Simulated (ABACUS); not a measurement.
# AlPt (Pm-3m) in ABACUS: reference runs

Aim: a first look at AlPt with PBE, on the cell as given and on a disturbed one, then over a range of volumes.

Everything below comes from runs of ABACUS 3.10.1. Logs are shortened: lines on timing, memory, paths and dates and some standing lists are left out, and cuts for length are marked.

## (1) Starting point

It takes space group Pm-3m (No. 221, cubic). Conventional cell: a = 3.092 Å, b = 3.092 Å, c = 3.092 Å, α = 90.00°, β = 90.00°, γ = 90.00°. Pt (site symmetry m-3m) is surrounded by 8 Al at 2.68 Å. Around Al (site symmetry m-3m) lie 8 Pt at 2.68 Å.

Measurements of this composition are mostly on another form, of space group No. 198.

## (2) Equation of state, PBE, 13.89 Å³/atom (volume scaled by 0.94)

Contents of INPUT:

```
INPUT_PARAMETERS
suffix              AlPt
calculation         scf
basis_type          pw
pseudo_dir          ./
symmetry            1
dft_functional      pbe
ecutwfc             84
pseudo_rcut         10
nspin               1
nbands              15
ks_solver           dav
smearing_method     fd
smearing_sigma      0.00367493
scf_thr             1e-08
scf_nmax            100
mixing_type         broyden
mixing_beta         0.7
cal_force           1
cal_stress          1
kpar                4
```

Contents of STRU:

```
ATOMIC_SPECIES
Pt 195.0840 Pt.upf
Al 26.9815 Al.upf

LATTICE_CONSTANT
1.8897261246

LATTICE_VECTORS
3.0284355161 0.0000000000 0.0000000000
0.0000000000 3.0284355161 0.0000000000
0.0000000000 0.0000000000 3.0284355161

ATOMIC_POSITIONS
Direct

Pt
0.0
1
0.5000000000 0.5000000000 0.5000000000 1 1 1

Al
0.0
1
0.0000000000 0.0000000000 0.0000000000 1 1 1
```

Contents of KPT:

```
K_POINTS
0
Gamma
9 9 9 0 0 0
```

Potentials or basis: PseudoDojo NC SR 0.4.1 PBE standard, plane waves.

Launch:

```console
$ OMP_NUM_THREADS=1 mpirun -np 4 abacus > log
```

running log:

```text
ABACUS v3.10.1

               Atomic-orbital Based Ab-initio Computation at UStc

 ------------------------------------------------------------------------------------

 READING GENERAL INFORMATION
                           global_out_dir = OUT.AlPt/
                           global_in_card = INPUT
                               pseudo_dir = ./
                              orbital_dir =
                                    DSIZE = 4
                                    GSIZE = 1

 READING UNITCELL INFORMATION
                                    ntype = 2
                  lattice constant (Bohr) = 1.88973
              lattice constant (Angstrom) = 1

 READING ATOM TYPE 1
                               atom label = Pt
                      L=0, number of zeta = 1
                      L=1, number of zeta = 1
                      L=2, number of zeta = 1
             number of atom for this type = 1

 READING ATOM TYPE 2
                               atom label = Al
                      L=0, number of zeta = 1
                      L=1, number of zeta = 1
                      L=2, number of zeta = 1
             number of atom for this type = 1

                        TOTAL ATOM NUMBER = 2
DIRECT COORDINATES
    atom                   x                   y                   z     mag                  vx                  vy                  vz
taud_Pt1            0.5000000000        0.5000000000        0.5000000000  0.0000        0.0000000000        0.0000000000        0.0000000000
taud_Al1            0.0000000000        0.0000000000        0.0000000000  0.0000        0.0000000000        0.0000000000        0.0000000000

                          Volume (Bohr^3) = 187.435
                             Volume (A^3) = 27.775

 Lattice vectors: (Cartesian coordinate: in unit of a_0)
             +3.02844                  +0                  +0
                   +0            +3.02844                  +0
                   +0                  +0            +3.02844
 Reciprocal vectors: (Cartesian coordinate: in unit of 2 pi/a_0)
            +0.330203                  -0                  +0
                   -0           +0.330203                  -0
                   +0                  -0           +0.330203
 The esolver type has been set to : ksdft_pw

                PAO radial cut off (Bohr) = 10

 Read in pseudopotential file is Pt.upf
                     pseudopotential type = NC
          exchange-correlation functional = PBE
                 nonlocal core correction = 1
                        valence electrons = 18
                                     lmax = 3
                           number of zeta = 4
                     number of projectors = 8
                           L of projector = 0
                           L of projector = 0
                           L of projector = 1
                           L of projector = 1
                           L of projector = 2
                           L of projector = 2
                           L of projector = 3
                           L of projector = 3
                PAO radial cut off (Bohr) = 10

 Read in pseudopotential file is Al.upf
                     pseudopotential type = NC
          exchange-correlation functional = PBE
                 nonlocal core correction = 1
                        valence electrons = 3
                                     lmax = 2
                           number of zeta = 2
                     number of projectors = 6
                           L of projector = 0
                           L of projector = 0
                           L of projector = 1
                           L of projector = 1
                           L of projector = 2
                           L of projector = 2
     initial pseudo atomic orbital number = 14

 SETUP THE ELECTRONS NUMBER
            electron number of element Pt = 18
      total electron number of element Pt = 18
            electron number of element Al = 3
      total electron number of element Al = 3
            AUTOSET number of electrons:  = 21
                           occupied bands = 11
                                   NBANDS = 15
                                   NLOCAL = 18

%%%%%%%%%%%%%%%%%%%%%%%%%%%%%%%%%%%%%%%%%%%%%%%%%%%%%%%%%%%%%%%%%%%%%%%%%%%%%%%%%%%%%%%%%%%%%%%%%%%%%%%%%%
 Warning: the number of valence electrons in pseudopotential > 10 for Pt: [Xe] 4f14 5d9 6s1
 Pseudopotentials with additional electrons can yield (more) accurate outcomes, but may be less efficient.
 If you're confident that your chosen pseudopotential is appropriate, you can safely ignore this warning.
%%%%%%%%%%%%%%%%%%%%%%%%%%%%%%%%%%%%%%%%%%%%%%%%%%%%%%%%%%%%%%%%%%%%%%%%%%%%%%%%%%%%%%%%%%%%%%%%%%%%%%%%%%

 SETUP THE PLANE WAVE BASIS
 energy cutoff for charge/potential (unit:Ry) = 336
            fft grid for charge/potential = [ 36, 36, 36 ]
                        fft grid division = [ 1, 1, 1 ]
        big fft grid for charge/potential = [ 36, 36, 36 ]
[... 72 lines left out ...]
       2  0.11111111  0.00000000  0.00000000  0.0082       1
       3  0.22222222  0.00000000  0.00000000  0.0082       2
       4  0.33333333  0.00000000  0.00000000  0.0082       3
       5  0.44444444  0.00000000  0.00000000  0.0082       4
       6  0.11111111  0.11111111  0.00000000  0.0165      10
[... 22 lines left out ...]
      29  0.33333333  0.33333333  0.22222222  0.0329     192
      30  0.44444444  0.33333333  0.22222222  0.0658     193
[... 5 further k points ...]

                               nkstot now = 35
[... K-POINTS DIRECT COORDINATES: 35 rows ...]

           k-point number in this process = 9
       minimum distributed K point number = 8
[... stars of the k points ...]

[... K-POINTS CARTESIAN COORDINATES: 9 rows ...]

[... K-POINTS DIRECT COORDINATES: 9 rows ...]

 SETUP PLANE WAVES FOR WAVE FUNCTIONS
     energy cutoff for wavefunc (unit:Ry) = 84
              fft grid for wave functions = [ 36, 36, 36 ]
                    number of plane waves = 2897
                         number of sticks = 241

 PARALLEL PW FOR WAVE FUNCTIONS
     PROC   COLUMNS(POT)             PW
        1            241           2897
 --------------- sum -------------------
        1            241           2897

 SETUP NONLOCAL PSEUDOPOTENTIALS IN PLANE WAVE BASIS
 Pt non-local projectors:
 projector 1 L=0
 projector 2 L=0
 projector 3 L=1
 projector 4 L=1
 projector 5 L=2
 projector 6 L=2
 projector 7 L=3
 projector 8 L=3
 Al non-local projectors:
 projector 1 L=0
 projector 2 L=0
 projector 3 L=1
 projector 4 L=1
 projector 5 L=2
 projector 6 L=2
      TOTAL NUMBER OF NONLOCAL PROJECTORS = 50

 Init Non-Local PseudoPotential table :
 Init Non-Local-Pseudopotential done.

                                     npwx = 2469

 Make real space PAO into reciprocal space.
       max mesh points in Pseudopotential = 1001
     dq(describe PAO in reciprocal space) = 0.01
                                    max q = 1104

 number of pseudo atomic orbitals for Pt is 4
WARNING: norm of atomic wavefunction # 3 of atomic type Pt is 0.999998, renormalized
WARNING: norm of atomic wavefunction # 4 of atomic type Pt is 0.999941, renormalized

 number of pseudo atomic orbitals for Al is 2
WARNING: norm of atomic wavefunction # 1 of atomic type Al is 0.99999, renormalized
WARNING: norm of atomic wavefunction # 2 of atomic type Al is 0.998797, renormalized

 -------------------------------------------
 SELF-CONSISTENT
 -------------------------------------------
                                 init_chg = atomic

 PW ALGORITHM --------------- ION=   1  ELEC=   1--------------------------------
 Notice: Threshold on eigenvalues was too large.
 hsover_error=0.21 > DRHO=0.137446
 Origin diag ethr = 0.01
 New diag ethr = 0.000654506

 Density error is 0.137942560621
                          Error Threshold = 0.000654505756424
----------------------------------------------------------
     Energy           Rydberg                 eV
----------------------------------------------------------
 E_KohnSham     -265.8947617994      -3617.6838288246
 E_Harris       -270.3817622039      -3678.7326012543
 E_Fermi        1.3994957747         19.0411168624
----------------------------------------------------------
[... 75 lines left out ...]
 Density error is 4.29522833439e-11
                          Error Threshold = 8.25220254742e-11
----------------------------------------------------------
     Energy           Rydberg                 eV
----------------------------------------------------------
 E_KohnSham     -265.9509303453      -3618.4480410966
 E_KS(sigma->0) -265.9506761262      -3618.4445822684
 E_Harris       -265.9510054791      -3618.4490633455
 E_band         -14.3453625446       -195.1786704819
 E_one_elec     -93.7714039648       -1275.8254033812
 E_Hartree      58.0038435601        789.1827783179
 E_xc           -49.9548871807       -679.6711086052
 E_Ewald        -180.2279743216      -2452.1273897716
 E_entropy(-TS) -0.0005084382        -0.0069176565
 E_descf        0.0000000000         0.0000000000
 E_exx          0.0000000000         0.0000000000
 E_Fermi        1.3503871046         18.3729591289
----------------------------------------------------------

 charge density convergence is achieved
 final etot is -3618.4480411 eV
 EFERMI = 18.372959129 eV

 STATE ENERGY(eV) AND OCCUPATIONS    NSPIN == 1
 1/9 kpoint (Cartesian) = 0.0000 0.0000 0.0000 (2469 pws)
       1       -80.8158     0.00274348
       2       -34.9646     0.00274348
       3       -34.9646     0.00274348
       4       -34.9646     0.00274348
       5        6.24590     0.00274348
       6        12.3173     0.00274348
       7        12.3173     0.00274348
       8        15.5916     0.00274348
       9        15.5916     0.00274348
      10        15.5916     0.00274348
      11        22.3512    7.64897e-38
      12        22.3512    7.64897e-38
      13        22.3512    7.64897e-38
      14        27.6240    1.21579e-83
      15        27.6240    1.21579e-83
[... 71 lines left out ...]
       2       -34.9755      0.0329218
       3       -34.9749      0.0329218
       4       -34.9628      0.0329218
       5        6.71832      0.0329218
       6        12.4552      0.0329218
       7        12.4997      0.0329218
       8        15.0941      0.0329218
       9        15.3320      0.0329218
      10        15.4408      0.0329218
      11        21.5107    1.83457e-29
      12        21.5440    9.42292e-30
      13        23.2010    3.81836e-44
      14        27.2040    6.48454e-79
      15        28.7958        0.00000

[... levels at 3 further k points ...]

------------------------------------------------------------------------------------------
 TOTAL-FORCE (eV/Angstrom)
------------------------------------------------------------------------------------------
                       Pt1         0.0000000000         0.0000000000         0.0000000000
                       Al1         0.0000000000         0.0000000000         0.0000000000
------------------------------------------------------------------------------------------

----------------------------------------------------------------
 TOTAL-STRESS (KBAR)
----------------------------------------------------------------
       125.7931296930        -0.0000000000         0.0000000000
         0.0000000000       125.7931296930        -0.0000000000
        -0.0000000000         0.0000000000       125.7931296930
----------------------------------------------------------------
 TOTAL-PRESSURE: 125.793130 KBAR

 --------------------------------------------
 !FINAL_ETOT_IS -3618.4480410966443742 eV
 --------------------------------------------
```

Run time: 7.4 s. Hardware: 4 MPI ranks of Intel Xeon Platinum 8259CL at 2.50GHz (Skylake/Cascade Lake), shared host; peak memory 0.32 GiB.

Results:

| Property | Result |
| --- | --- |
| Free energy | -3618.4480 eV |
| Pressure | 12.6 GPa |
| Band gap on the k mesh | none (metal or under the smearing width) |

## (3) Equation of state, PBE, 14.18 Å³/atom (volume scaled by 0.96)

INPUT is that of step 2.

Changes to STRU since step 2:

```diff
@@ -8,5 +8,5 @@
 LATTICE_VECTORS
-3.0284355161 0.0000000000 0.0000000000
-0.0000000000 3.0284355161 0.0000000000
-0.0000000000 0.0000000000 3.0284355161
+3.0497632294 0.0000000000 0.0000000000
+0.0000000000 3.0497632294 0.0000000000
+0.0000000000 0.0000000000 3.0497632294
```

KPT is that of step 2.

Potentials or basis: PseudoDojo NC SR 0.4.1 PBE standard, plane waves.

Launch:

```console
$ OMP_NUM_THREADS=1 mpirun -np 4 abacus > log
```

Wall time 7.5 s (4 MPI ranks of Intel Xeon Platinum 8259CL at 2.50GHz (Skylake/Cascade Lake), shared host); peak memory 0.32 GiB.

Results (log left out):

- Free energy: -3618.4853 eV
- Pressure: 7.7 GPa
- Band gap on the k mesh: none (metal or under the smearing width)

## (4) Equation of state, PBE, 14.48 Å³/atom (volume scaled by 0.98)

INPUT is that of step 3.

Changes to STRU since step 3:

```diff
@@ -8,5 +8,5 @@
 LATTICE_VECTORS
-3.0497632294 0.0000000000 0.0000000000
-0.0000000000 3.0497632294 0.0000000000
-0.0000000000 0.0000000000 3.0497632294
+3.0707967439 0.0000000000 0.0000000000
+0.0000000000 3.0707967439 0.0000000000
+0.0000000000 0.0000000000 3.0707967439
```

KPT is that of step 3.

Launch:

```console
$ OMP_NUM_THREADS=1 mpirun -np 4 abacus > log
```

It took 7.6 s on 4 MPI ranks of Intel Xeon Platinum 8259CL at 2.50GHz (Skylake/Cascade Lake), shared host; peak memory 0.32 GiB.

It converged, with:

```yaml
Free_energy: -3618.5056 eV
Pressure: 3.3 GPa
Band_gap_on_the_k_mesh: none (metal or under the smearing width)
```

## (5) Equation of state, PBE, 14.77 Å³/atom

INPUT is that of step 4.

Changes to STRU since step 4:

```diff
@@ -8,5 +8,5 @@
 LATTICE_VECTORS
-3.0707967439 0.0000000000 0.0000000000
-0.0000000000 3.0707967439 0.0000000000
-0.0000000000 0.0000000000 3.0707967439
+3.0915460000 0.0000000000 0.0000000000
+0.0000000000 3.0915460000 0.0000000000
+0.0000000000 0.0000000000 3.0915460000
```

KPT is that of step 4.

Launch:

```console
$ OMP_NUM_THREADS=1 mpirun -np 4 abacus > log
```

It took 7.6 s on 4 MPI ranks of Intel Xeon Platinum 8259CL at 2.50GHz (Skylake/Cascade Lake), shared host; peak memory 0.32 GiB.

Results (log left out):

```
Free energy            : -3618.5107 eV
Pressure               : -0.6 GPa
Band gap on the k mesh : none (metal or under the smearing width)
```

## (6) Equation of state, PBE, 15.07 Å³/atom (volume scaled by 1.02)

INPUT is that of step 5.

Changes to STRU since step 5:

```diff
@@ -8,5 +8,5 @@
 LATTICE_VECTORS
-3.0915460000 0.0000000000 0.0000000000
-0.0000000000 3.0915460000 0.0000000000
-0.0000000000 0.0000000000 3.0915460000
+3.1120204112 0.0000000000 0.0000000000
+0.0000000000 3.1120204112 0.0000000000
+0.0000000000 0.0000000000 3.1120204112
```

KPT is that of step 5.

Potentials or basis: PseudoDojo NC SR 0.4.1 PBE standard, plane waves.

Launch:

```console
$ OMP_NUM_THREADS=1 mpirun -np 4 abacus > log
```

Run time: 8.2 s. Hardware: 4 MPI ranks of Intel Xeon Platinum 8259CL at 2.50GHz (Skylake/Cascade Lake), shared host; peak memory 0.32 GiB.

Results (log left out):

```yaml
Free_energy: -3618.5022 eV
Pressure: -4.0 GPa
Band_gap_on_the_k_mesh: none (metal or under the smearing width)
```

## (7) Equation of state, PBE, 15.36 Å³/atom (volume scaled by 1.04)

INPUT is that of step 6.

Changes to STRU since step 6:

```diff
@@ -8,5 +8,5 @@
 LATTICE_VECTORS
-3.1120204112 0.0000000000 0.0000000000
-0.0000000000 3.1120204112 0.0000000000
-0.0000000000 0.0000000000 3.1120204112
+3.1322289022 0.0000000000 0.0000000000
+0.0000000000 3.1322289022 0.0000000000
+0.0000000000 0.0000000000 3.1322289022
```

KPT is that of step 6.

Launch:

```console
$ OMP_NUM_THREADS=1 mpirun -np 4 abacus > log
```

It took 7.8 s on 4 MPI ranks of Intel Xeon Platinum 8259CL at 2.50GHz (Skylake/Cascade Lake), shared host; peak memory 0.32 GiB.

It converged, with:

```
Free energy            : -3618.4817 eV
Pressure               : -7.1 GPa
Band gap on the k mesh : none (metal or under the smearing width)
```

## (8) Equation of state, PBE, 15.66 Å³/atom (volume scaled by 1.06)

INPUT is that of step 7.

Changes to STRU since step 7:

```diff
@@ -8,5 +8,5 @@
 LATTICE_VECTORS
-3.1322289022 0.0000000000 0.0000000000
-0.0000000000 3.1322289022 0.0000000000
-0.0000000000 0.0000000000 3.1322289022
+3.1521799427 0.0000000000 0.0000000000
+0.0000000000 3.1521799427 0.0000000000
+0.0000000000 0.0000000000 3.1521799427
```

KPT is that of step 7.

Launch:

```console
$ OMP_NUM_THREADS=1 mpirun -np 4 abacus > log
```

Wall time 9.1 s (4 MPI ranks of Intel Xeon Platinum 8259CL at 2.50GHz (Skylake/Cascade Lake), shared host); peak memory 0.32 GiB.

It converged, with:

```yaml
Free_energy: -3618.4504 eV
Pressure: -9.8 GPa
Band_gap_on_the_k_mesh: none (metal or under the smearing width)
```

## (9) Equation of state, PBE

Potentials or basis: PseudoDojo NC SR 0.4.1 PBE standard, plane waves.

This step only gathers the single runs of the series.

Results:

```
Equilibrium volume                      : 14.73 Å³/atom
Bulk modulus                            : 186 GPa
Pressure derivative of the bulk modulus : 4.8
```

Energy against volume, from the lowest point:
| volume (Å³/atom) | energy (meV/atom) |
| --- | --- |
| 13.888 | 31.31 |
| 14.183 | 12.66 |
| 14.478 | 2.53 |
| 14.774 | 0.00 |
| 15.069 | 4.24 |
| 15.365 | 14.50 |
| 15.660 | 30.13 |

The run has no spin-orbit coupling, so splittings on Pt are missing.

(Part 1 of 2 ends here.)
